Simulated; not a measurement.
## CaFe2As2: the effect of starting spin order

CaFe2As2:

```
As Fe Ca
1.0
     0.00000    2.74760    5.90119
     2.74400    0.00000    5.90119
     2.74400    2.74760    0.00000
As Fe Ca
2 2 1
Direct
  0.12376 0.12376 0.87624
  0.87624 0.87624 0.12376
  0.75000 0.75000 0.75000
  0.25000 0.25000 0.25000
  0.50000 0.50000 0.50000
```

The cell is a database's computed one.

Alike in all runs:

| Item | Value |
| --- | --- |
| Program | unnamed code |
| Task | single point |
| Functional | PBEsol |
| Potentials or basis | built-in PAW |
| Cutoff | 420 eV (not typed: the program's choice for these potentials) |
| k mesh | 7 × 7 × 7 |
| Occupations | fermi-dirac, width 0.05 eV |

```csv
starting spin order,spin,starting moments,energy over the lowest run (meV/atom),final net moment (μB),final largest site moment (μB)
spin off,no spin polarisation,-,?,?,?
fm,"collinear spin, ferromagnetic start","[0.0, 0.0, 3.0, 3.0, 0.0] μB",0.0,4.84,2.35
afm,"collinear spin, antiferromagnetic start","[0.0, 0.0, 3.0, -3.0, 0.0] μB",18.4,0.00,1.99
ferri,"collinear spin, ferrimagnetic start","[0.0, 0.0, 3.0, -1.5, 0.0] μB",18.4,0.00,1.99
random,"collinear spin, random start","[0.0, 0.0, -0.03, -0.78, 0.0] μB",0.0,-4.84,2.35
"ferromagnetic start, larger moments","collinear spin, ferromagnetic start","[0.0, 0.0, 4.5, 4.5, 0.0] μB",0.0,4.84,2.35
```

Problem. What does the run with starting spin order spin off give?

Solution. Energy over the lowest run 66.4 meV/atom; final net moment 0.00 μB; final largest site moment 0.00 μB.

Time and hardware: 6 timed runs behind this (PBEsol single point; inputs of 5 atoms) took 8.2 to 50 s of wall time each (median 29 s), on 2 threads of Intel Xeon Platinum 8375C (Ice Lake). Launch command: `dft run input.yaml --threads 2 --pin off --max-ram 5632MiB --backend cpu --events-out ev --progress --plain --runs-dir out`. The hosts were shared with other jobs. The program was a development build.
